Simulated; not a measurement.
Method: DFT PBE, scalar-relativistic, plane waves, PAW, and for the lanthanide a 4f-in-core norm-conserving potential. Settings: cutoff 690 eV, Γ-centred meshes spaced at most about 0.3 Å⁻¹, and about 0.25 Å⁻¹ or finer for metals (2π included), Gaussian smearing. No spin polarisation.

These are static total energies at zero pressure.

Two forms of TmB₄ were relaxed alike.

1.

```yaml
crystal:
  lattice:
    - [1.61024, -2.75119, 0.00000]
    - [1.61024, 2.75119, 0.00000]
    - [-0.69330, 0.00000, 5.34730]
  atoms:
    - { symbol: Tm, position: [0.00000, 0.00000, 0.00000] }
    - { symbol: B, position: [0.56553, 0.22537, 0.64606] }
    - { symbol: B, position: [0.22537, 0.56553, 0.64606] }
    - { symbol: B, position: [0.43447, 0.77463, 0.35394] }
    - { symbol: B, position: [0.77463, 0.43447, 0.35394] }
```

2.

```yaml
crystal:
  lattice:
    - [2.27941, 1.31602, 3.57404]
    - [-2.27941, 1.31602, 3.57404]
    - [0.00000, -2.63203, 3.57404]
  atoms:
    - { symbol: Tm, position: [0.22818, 0.22818, 0.22818] }
    - { symbol: B, position: [0.98000, 0.98000, 0.98000] }
    - { symbol: B, position: [0.77704, 0.41757, 0.77704] }
    - { symbol: B, position: [0.77704, 0.77704, 0.41757] }
    - { symbol: B, position: [0.41757, 0.77704, 0.77704] }
```

Question: Which form is favoured at zero pressure, and by what margin per atom?

Answer: Cell 1 is lower, by 125 meV/atom. Cell 1 has space group C2/m (No. 12), 9.5 Å³/atom and no gap on its mesh; cell 2 has space group R3m (No. 160), 12.9 Å³/atom and no gap. Counting B atoms around Tm (those within 1.25 times the shortest such distance or 1.15 times the sum of covalent radii, 1.27 where that leaves under three; a plus sign parts nearer from farther groups), cell 1 has Tm 12 and cell 2 has Tm 10+3. Cell 1 and cell 2 both hold B–B nets. The denser one is the lower, and pressure would at first widen the difference. Origin: cell 1, invented, then shaken at random and relaxed again; cell 2, invented. The lowest form computed isn't among them: it has space group P4/mbm (No. 127), 9.9 Å³/atom, is reached from a Materials Project cell and lies 268 meV/atom below the best shown.

Cells relaxed within their symmetry can be saddle points. Some candidate types were left out of the draw beforehand, so a known form may be missing.

The lanthanide is trivalent by construction, without f bands, f moments or other valences.
